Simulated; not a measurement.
CrCuSe2: equation of state with PBEsol

CrCuSe2:

```
CELL_PARAMETERS angstrom
1.83800 1.06117 6.45667
-1.83800 1.06117 6.45667
0.00000 -2.12234 6.45667
ATOMIC_POSITIONS crystal
Se 0.26100 0.26100 0.26100
Se 0.73900 0.73900 0.73900
Cu 0.85600 0.85600 0.85600
Cr 0.00000 0.00000 0.00000
```

* Program: an electronic-structure code
* Task: equation of state
* Functional: PBEsol
* Potentials or basis: built-in PAW
* Cutoff: 420 eV
* Density cutoff: 1680 eV
* k mesh: 9 × 9 × 9
* Occupations: fermi-dirac, width 0.05 eV
* Spin: collinear spin, ferromagnetic start
* Starting moments: [0.0, 0.0, 0.6, 3.0] μB

```
Equilibrium volume                        : 18.30 Å³/atom
Bulk modulus at fixed shape and positions : 91 GPa
Pressure derivative of the bulk modulus   : 4.4
```

Energy against volume, from the lowest point:
| volume (Å³/atom) | energy (meV/atom) |
| --- | --- |
| 17.757 | 4.37 |
| 18.134 | 0.00 |
| 18.512 | 0.27 |
| 18.890 | 4.72 |
| 19.268 | 12.92 |
| 19.646 | 24.46 |
| 20.023 | 38.97 |

All runs of the series together: 7.6 min on 2 threads of AMD EPYC 7R43 64-Core Processor (Zen 3), on a shared host.

Caveat: the cell was scaled at fixed shape and fractional positions, which overstates the stiffness of a crystal with free parameters, most of all of layers and chains.
